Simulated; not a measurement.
**LiBr: Mn on a Li site**

These are results of DFT PBE, scalar-relativistic, plane waves, PAW, not measurements. (420 eV cutoff, 2×2×2 k-mesh, shifted by half a step, Gaussian smearing of 0.01 eV, collinear spin)

Host crystal, relaxed:

```
Li Br
1.0
     0.00000    2.75445    2.75445
     2.75445    0.00000    2.75445
     2.75445    2.75445    0.00000
Li Br
1 1
Direct
  0.00000 0.00000 0.00000
  0.50000 0.50000 0.50000
```

Supercell of 32 atoms, rows in host cell vectors: -3 1 1; 1 1 -3; 1 -3 1. Atoms relax at the host's cell, keeping the symmetry that the supercell leaves at the site. The cell is small, so energies carry finite-size errors of tenths of an eV. The host's Kohn–Sham gap is 4.91 eV. Atoms are taken from and returned to the elements' standard states. Charged cells are corrected for image charges with the computed static dielectric tensor (mean 17.6) and aligned with the host's potential at far atoms (alignment terms reach 0.39 eV; the program doubts the alignment in some charges, where it is up to 0.39 eV). No band-filling term is added, and the Fermi level counts from the host's valence band top.

Defect: Mn on a Li site set at (0.000, 0.000, 0.000) of the host cell. Before relaxation its nearest neighbours are 6 Br at 2.75 Å.

| charge | E_f at the valence band top (eV) | over the neutral state (eV) | moment (μB) | largest move (Å) | atoms near the site |
| --- | --- | --- | --- | --- | --- |
| +1 | 0.25 | -4.02 | 5.00 | 0.06 | 6 Br at 2.69 Å |
| 0 | 4.27 | 0.00 | 4.00 | 0.00 | 6 Br at 2.75 Å |
| -1 | 9.28 | 5.01 | 5.00 | 0.20 | 6 Br at 2.95 Å |

Among the charges computed the stable one is +1 at the valence band top, changing to 0 at 4.02 eV. In charge -1 the extra carrier would gain by moving to a band edge of the host, so it isn't bound in the gap. In charge 0, -1 the cell has partly filled bands: a level of the defect may be part filled, the carrier may sit in the host's bands, or levels may cross between the k points, so transitions that involve it are doubtful.

Cost: 7 of the runs behind this took 3.3 to 96 s of wall time each (median 31 s), on 1 to 10 threads of various Arm Neoverse and Intel Xeon processors (where recorded). Among them: PBE single point, 4.2 s on 4 threads; PBE relaxation (3 runs), 31 to 64 s each on 4 threads. Launch command of the longest: `dft run input.yaml --threads 10 --pin off --max-ram 40960MiB --backend cpu --events-out ev --progress --plain --runs-dir out`. Each time covers all that its run computed. Some machines were shared, so the times are rough. The program was a development build.
